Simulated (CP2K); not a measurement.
Crystal: TaS2.

```
Ta S
1.0
     6.61529    0.00000    0.00000
     5.77332    3.22968    0.00000
     5.77332    1.50509    2.85754
Ta S
1 2
Direct
  0.16675 0.16675 0.16675
  0.41845 0.41845 0.41845
  0.58181 0.58181 0.58181
```

Measurements of this composition are mostly on another form, of space group No. 194.

Base run:

- Program: CP2K 2026.2
- Functional: LDA
- Potentials or basis: POTENTIAL_UZH Ta GTH-PBE-q13, S GTH-PBE-q6; TZVP-MOLOPT-PBE-GTH basis
- Density cutoff: 9184 eV
- k mesh: 9 × 9 × 9
- Occupations: fermi-dirac, width 0.05 eV
- Spin: no spin polarisation

Its results: band gap on the k mesh none (metal or under the smearing width); pressure -4.1 GPa; largest force 0.071 eV/Å.

Task: The run is repeated on the same cell with these changes: functional from LDA to PBEsol. What comes out?

Result: Band gap on the k mesh none (metal or under the smearing width); pressure -2.6 GPa; largest force 0.007 eV/Å.

PBEsol binds less tightly than LDA, so the same cell stands under more pressure.

Caveats: the potentials were made for another functional, which shifts forces and pressure; spin-orbit coupling is left out, which moves the levels of the heavy elements; the basis of atomic orbitals isn't converged, which shifts pressures, moduli and gaps.

Wall times with 3 atoms in the input: LDA band structure, 95 s; PBEsol band structure, 99 s. They ran on one thread of Arm Neoverse V2. Launch command: `OMP_NUM_THREADS=1 cp2k.psmp -i tas2_bands.inp -o tas2_bands.out`. This isn't a like-for-like benchmark. The hosts were shared with other jobs, which can slow a run.
